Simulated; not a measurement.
# La3GdBr4O4 (P4mm): melt, quench and glass, part 3 of 3

What does a liquid and a glass of the formula of La3GdBr4O4 (P4mm) look like? Random packing, a short run at 3794 K, a quench and a relaxation.

DFT PBE, scalar-relativistic, plane waves, PAW.

**13. Relaxing the quenched cell, volume free**

input.yaml

```yaml
crystal:
  lattice:
    - [7.1059092806, 0.0, 0.0]
    - [0.0, 7.1059092806, 0.0]
    - [0.0, 0.0, 7.1059092806]
  atoms:
    - { symbol: Br, position: [0.1625492151, 0.1063146984, 0.9400005517] }
    - { symbol: Br, position: [0.1513189491, 0.3355814997, 0.501851703] }
    - { symbol: Br, position: [0.5978146569, 0.3531005571, 0.8983976745] }
    - { symbol: Br, position: [0.4762754129, 0.8020499926, 0.4785738513] }
    - { symbol: Gd, position: [0.3080890261, 0.5932028376, 0.2053225763], spin: 7.48 }
    - { symbol: La, position: [0.7291299675, 0.800338564, 0.9260767095] }
    - { symbol: La, position: [0.1930200855, 0.6791652164, 0.7502653978] }
    - { symbol: La, position: [0.9104669415, 0.2520547191, 0.1852898907] }
    - { symbol: O, position: [0.0397658679, 0.5584299889, 0.0469505994] }
    - { symbol: O, position: [0.4029908451, 0.7615986264, 0.0086369624] }
    - { symbol: O, position: [0.7799152379, 0.9950441787, 0.1540715112] }
    - { symbol: O, position: [0.9225188271, 0.7812324733, 0.6872274582] }
basis:
  ecutwfc: 420
kpoints:
  mp_grid: { grid: [1, 1, 1] }
hamiltonian:
  xc: pbe
scf:
  occupations: { method: gaussian, width: 0.05 }
  lower_state_search: "off"
output:
  forces: true
  stress: true
  eigenvalues: true
  populations: true
  hubbard: { sites: [{ species: Gd, l: f }] }
magnetization:
  spin_polarized: true
relax:
  adjacent_minimum: "off"
  f_tol: 0.05
  max_steps: 45
  cell: { stress_tol: 0.3, fix: [shape] }
```

Started as:

```
$ dft run input.yaml --threads 8 --pin off --max-ram 14336MiB --backend cpu --events-out ev --progress --plain --runs-dir out
```

Standard output:

```text
Warning: RAYON_NUM_THREADS=8 ignored (pool sized by the plan → 8); use --threads N
Gd: projections on atomic orbitals take those of the free atom [Kr 4d10] 4f7 5s2 5p6 5d1 6s2, of charge +0.00 (hamiltonian.pseudopotentials.projection_atoms); the dataset's partial waves leave at most 2.5e-4 of an orbital's norm unspanned inside its sphere
La: projections on atomic orbitals take those of the free atom [Kr 4d10] 4f0 5s2 5p6 5d1 6s2, of charge +0.00 (hamiltonian.pseudopotentials.projection_atoms); the dataset's partial waves leave at most 1.9e-5 of an orbital's norm unspanned inside its sphere
Engine: dft, aarch64-unknown-linux-gnu
Pseudopotentials: kind: paw
Pseudopotential: Br, paw, valence charge 7, recommended cutoff 420 eV (normal), Br.paw
Pseudopotential: Gd, paw, valence charge 18, recommended cutoff 420 eV (normal), Gd.paw
Pseudopotential: La, paw, valence charge 11, recommended cutoff 420 eV (normal), La.paw
Pseudopotential: O, paw, valence charge 6, recommended cutoff 420 eV (normal), O.paw
Functional definition: PBE
  parameter kappa = 0.804
  parameter beta = 0.06672455060314922
  exchange = pbe_x(kappa = kappa, mu = beta*pi^2/3)
  correlation = pbe_c(beta = beta)
Crystal: 12 atoms, lattice volume = 358.805 Å³
Basis set: ecut = 420 eV, 6979 PW (Γ), exchange–correlation on 96×96×96 points (8 copies of the dense FFT grid, shifted against one another)
Bands: 68, of which v1, the nominal top of the filled ones, is band 52 counted from 1 (51 counted from 0)
Symmetry: 1 space group operations
Space group: P1 (ITA 1), of the structure as read, at distance tolerance 7.1e-5 Å
Magnetic group: BNS 1.1 (UNI 1), of the structure as read, at distance tolerance 7.1e-5 Å
k-points: 1
Non-local potential: Br, projectors of the file, l = 0: 2, l = 1: 2, l = 2: 2
Non-local potential: Gd, projectors of the file, l = 0: 3, l = 1: 2, l = 2: 2, l = 3: 3
Non-local potential: La, projectors of the file, l = 0: 3, l = 1: 2, l = 2: 2, l = 3: 3
Non-local potential: O, projectors of the file, l = 0: 2, l = 1: 2, l = 2: 1
PAW form: soft (Blöchl's): semilocal exchange-correlation on the pseudo side does not see the compensation charge
PAW one-centre angular grid: Br, 110 points (default); XC on 64 Gauss nodes
PAW one-centre angular grid: Gd, 590 points (default); XC on 64 Gauss nodes
PAW one-centre angular grid: La, 590 points (default); XC on 64 Gauss nodes
PAW one-centre angular grid: O, 110 points (default); XC on 64 Gauss nodes
Initial density: superposition of atomic densities (chi_scale 0.1, normalization cell, long waves kept (reshape's long-wave potential 0.06 eV rms))
Starting moments: Σ|m| = 7.48 μB on 1 of 12 sites
Initial wavefunctions: pseudopotential atomic-orbital guess
Functional: x = pbe(κ = 0.804, μ = 0.2195149727645171), c = pbe(β = 0.06672455060314922)
SCF iter   1: F=—  HF=-41531.042427 eV  |F-HF|=—  |Δ(HF+E_count)|=         —  Δρ=2.64e-1 (↑8.62e-2 ↓2.64e-1)  dr2=6.81e2  dr2_m=3.10e1  M=0.893 μB ∫|m|=1.564 μB  β_m=0.02  ethr=3.10e-3  ⟨swp⟩=6.5  Hψ=568  notcnv=0
Mixer restart at iter 1: flushing history
preconditioner: auto → Resta (q_TF=auto, 2.216 Å⁻¹)  ε∞=5.2  [insulator: Δε(μ)=0.103 eV  Ē_g=8.993 eV  σ=0.050 eV  W_gap=0.85  n_scr=80 (ndim 8)  ℏωp=18.5 eV  f_vac=0.074  D(μ)=10.62/eV (n_scr^D=80)  ε∞_Penn≈5.2]
spin=Collinear: Resta preconditioning applied to the charge; magnetization (m = ρ↑ − ρ↓) channel mixes plain (no charge-response kernel on spin).
SCF iter   2: F=—  HF=-41512.578844 eV  |F-HF|=—  |Δ(HF+E_count)|=    1.85e1  Δρ=2.07e-1 (↑7.86e-2 ↓2.07e-1)  dr2=4.61e2  dr2_m=1.75e1  M=1.824 μB ∫|m|=2.136 μB  β_m=0.03  ethr=3.10e-3  ⟨swp⟩=3.5  Hψ=338  notcnv=0  defer=16
Mixer restart at iter 2: flushing history
SCF iter   3: F=—  HF=-41507.337068 eV  |F-HF|=—  |Δ(HF+E_count)|=    5.24e0  Δρ=8.76e-2 (↑6.74e-2 ↓8.76e-2)  dr2=2.38e1  dr2_m=1.80e1  M=7.000 μB ∫|m|=7.386 μB  β_m=0.13  ethr=3.10e-3  ⟨swp⟩=3.5  Hψ=395  notcnv=0  defer=13
Mixer restart at iter 3: flushing history
[... 32 lines left out ...]
relax step  35: F+E_penalty+E_count = -41506.27202959 eV  Δ(F+E_penalty+E_count) = -1.794e-2 eV  max|allowed force component| = 4.639e-1 eV/Å  Δτ_max = 0.0957 Å  P = +0.247 GPa  Ω = 397.532 Å³  energy of the carried Pulay correction = -3.238e-2 eV  fix = [alpha, beta, gamma, b/a, c/a]  reactions: b/a -0.293, c/a +0.983 GPa; alpha +0.694, beta +0.150, gamma -0.245 GPa/rad  (13 SCF iters, accepted)
relax step  40: F+E_penalty+E_count = -41506.40309655 eV  Δ(F+E_penalty+E_count) = -2.382e-2 eV  max|allowed force component| = 1.054e-1 eV/Å  Δτ_max = 0.1097 Å  P = -0.136 GPa  Ω = 391.911 Å³  energy of the carried Pulay correction = -2.789e-2 eV  fix = [alpha, beta, gamma, b/a, c/a]  reactions: b/a -0.661, c/a +1.035 GPa; alpha +0.896, beta -0.063, gamma +0.143 GPa/rad  (9 SCF iters, dr2 threshold 6.25e-7 eV, accepted)
relax step  45: F+E_penalty+E_count = -41506.66287543 eV  Δ(F+E_penalty+E_count) = -9.503e-2 eV  max|allowed force component| = 3.231e-1 eV/Å  Δτ_max = 0.1946 Å  P = +0.129 GPa  Ω = 376.461 Å³  energy of the carried Pulay correction = -1.519e-2 eV  fix = [alpha, beta, gamma, b/a, c/a]  reactions: b/a -0.038, c/a +0.562 GPa; alpha +0.502, beta +0.066, gamma +0.139 GPa/rad  (12 SCF iters, accepted)
Step failed. What follows is not a result of the run: it is the report of the last solve that finished, which converged after 12 SCF iterations.
Magnetization: 7.0000 μB (55.0000 up, 48.0000 down)
Absolute magnetization: 7.0482 μB (∫|ρ↑−ρ↓|, with the PAW one-centre terms)
Spin contamination: 0.0084 ħ² per cell (⟨S²⟩ above its minimum at these occupations)
Per-site moments (μB) at R_I (Å): [(-0.001458030168912888, 1.2043871145206262), (0.0008338523593638594, 1.2477724974243487), (-0.001448259813629727, 1.2720427248638957), (-0.0018451808417643632, 1.2503139718048677), (6.737790216542114, 0.9024920250368814), (0.0009399655571708427, 0.8841408894795518), (0.0014723337741509583, 0.8762008617220792), (0.0008236778613065074, 0.8644641279072002), (0.007636000449279796, 0.9024920250368814), (0.0048933321508691785, 0.8923900543291219), (0.0008372512011078746, 0.8644641279072002), (0.0015173269721135503, 0.8762008617220792)]
Free energy (F): -41506.662875 eV
Harris-Foulkes:  -41506.662875 eV  (|F-HF|=2.92e-9)
Internal energy: -41506.662875 eV  (E = F + TS)
E sigma→0 (E₀):  -41506.662875 eV
Fermi energy:    4.634792 eV
--- Per-component energies (eV) ---
  E_band       = -599.781779
  E_kinetic    = 2217.060360
  E_local      = -9333.001743  (includes V_loc(G=0)·N_el)
  E_nonlocal   = 1052.453346
  E_hartree    = 3719.933780
  E_xc         = -2007.455916
  E_vxc        = -1489.691823  (∫ρ·V_xc dr)
  E_paw        = -32320.062921  (= ΣΔE_a)
  E_vpaw       = -486.479737  (= ΣTr[D̂ρ^β])
  E_aug_tail   = 0.009738  (compensation charges beyond the density's cutoff)
  E_ewald      = -4835.599518
  E_smearing   = -0.000000  (= −TS)
  E_closure    = -0.000000  (closes the sum)
  Σ components = -41506.662875   (vs F -41506.662875, Δ=0.00e0)
--- Forces (eV/Å), atoms counted from 1 ---
  atom   1  Br    -0.01866442     0.07367002     0.05838118
  atom   2  Br    -0.10777646    -0.32308079     0.08176327
  atom   3  Br     0.02088005    -0.04304298    -0.03850675
  atom   4  Br     0.05523355    -0.09003510     0.04350829
  atom   5  Gd     0.08066867     0.13749818    -0.15591782
  atom   6  La    -0.01731132     0.02065912    -0.04235837
  atom   7  La    -0.05423612     0.25726682    -0.11678333
  atom   8  La     0.04288937     0.04544247     0.11732859
  atom   9  O      0.02341630     0.07235336     0.01094210
  atom  10  O      0.00243509     0.00045797     0.03024501
  atom  11  O      0.01336926    -0.10346490    -0.03551172
  atom  12  O     -0.04092487    -0.04772852     0.04692523
  max |Σ_I F_I| component: 2.09e-5 eV/Å
--- Stress (GPa, compression-positive) ---
       -0.529617      -0.139265      -0.066198
       -0.139265      -0.044015      -0.501721
       -0.066198      -0.501721       0.556656
  P = ⅓ Tr σ = -0.0057 GPa (-0.057 kbar)
--- Band table (eV) ---
[... 2 lines left out ...]
End of that report.
Error: variable-cell relaxation did not converge after 45 steps: max|allowed force component| = 3.23e-1 eV/Å (threshold 5.0e-2), largest principal stress residual = 1.29e-1 GPa on the free part of the cell (threshold 3.0e-1). Raise `relax.max_steps` over both its present limit and 45, loosen the thresholds, or start from a cell closer to the target (`relax.cell.p_target` or `relax.cell.sigma_target`). Where this run's directory can be resumed (`checkpoint.write`), a resume goes on for up to `relax.max_steps` more
```

Run time: 63 s. Hardware: 8 threads of Arm Neoverse V2, shared host; peak memory 0.59 GiB.

The steps of the relaxation, one in 2:

| step | energy from step 1 (eV/cell) | largest force component (eV/Å) | pressure (GPa) | volume (Å³) |
| --- | --- | --- | --- | --- |
| 1 | 0.0000 | 1.1974 | 3.16 | 358.81 |
| 3 | -0.9812 | 0.3758 | -0.62 | 406.71 |
| 5 | -1.2922 | 0.2522 | -0.16 | 416.44 |
| 7 | -1.5261 | 0.2064 | -0.04 | 416.80 |
| 9 | -1.6889 | 0.2068 | -0.04 | 414.47 |
| 11 | -1.8065 | 0.1540 | -0.07 | 412.80 |
| 13 | -1.8981 | 0.1034 | -0.04 | 409.91 |
| 15 | -1.9530 | 0.2067 | 0.03 | 406.22 |
| 17 | -1.9673 | 0.0818 | -0.13 | 404.07 |
| 19 | -1.9798 | 0.0851 | -0.03 | 403.25 |
| 21 | -2.0277 | 0.4335 | -0.47 | 398.10 |
| 23x | -1.9530 | 0.7254 | -0.08 | 401.25 |
| 25 | -2.1299 | 0.1276 | 0.04 | 397.31 |
| 27 | -2.1936 | 0.3141 | -0.14 | 396.82 |
| 29 | -2.2189 | 0.1785 | -0.04 | 398.26 |
| 31 | -2.2522 | 0.2295 | -0.14 | 397.40 |
| 33 | -2.3744 | 0.2529 | 0.13 | 396.43 |
| 35 | -2.3923 | 0.4639 | 0.25 | 397.53 |
| 37x | -2.4276 | 0.5136 | 0.02 | 393.12 |
| 39 | -2.4996 | 0.1000 | 0.01 | 393.65 |
| 41 | -2.5483 | 0.1036 | -0.15 | 388.42 |
| 43 | -2.6100 | 0.2449 | 0.03 | 379.08 |
| 45 | -2.7832 | 0.3231 | 0.13 | 376.46 |

Step 1 is the start. 3 steps were tried and not accepted (23, 34, 37; marked x where the table lists them). It did not converge within 45 steps.

| input's cell | before | last step | change |
| --- | --- | --- | --- |
| a (Å) | 7.106 | 7.221 | +1.6 % |
| b (Å) | 7.106 | 7.221 | +1.6 % |
| c (Å) | 7.106 | 7.221 | +1.6 % |
| volume (Å³/atom) | 29.90 | 31.37 | +4.9 % |

Largest move: Br3, 3.22 Å, apart from the change of the cell.

**14. Outcome**

The summary covers parts 1 to 3.

```
                                quantity                                     value
                          liquid: length                         240 steps of 2 fs
liquid: temperature, first and last step                           3478 and 2204 K
        liquid: temperature, second half          mean 3177 K, from 1588 to 5239 K
   liquid: potential energy, second half   +99 meV/atom from this run's first step
                          quench: length                         240 steps of 2 fs
quench: temperature, first and last step                            3478 and 374 K
        quench: temperature, second half           mean 1417 K, from 340 to 2835 K
   quench: potential energy, second half  -176 meV/atom from this run's first step
```

In words: Liquid: Against a set 3794 K the second half averages 3177 K with a spread of 771 K (in equilibrium 12 atoms would scatter by about 894 K, over a far longer run). Over the second half O atoms stand 1.0 Å (root mean square) from where they began, and the farthest move is 2.0 Å. No element travels much more than 1 Å, so the liquid hasn't yet diffused. Quench: The set-point goes from 3794 to 300 K in 480 fs, and the last tenth of the run averages 580 K. Such a rate, of order 10^16 K/s, is far beyond any furnace or quench, and the atoms lag the set-point. Over the second half La atoms stand 0.9 Å (root mean square) from where they began, and the farthest move is 1.4 Å. The final relaxation didn't converge, so no glass was obtained. The runs last under a picosecond at the zone centre alone, so the structures keep a memory of the random packing. No Hubbard term acts on the 4f shell of Gd, so its valence, moment and levels hold for this functional alone. The electronic state reached may lie above the lowest one, which would shift these energies. Spin–orbit coupling is left out.
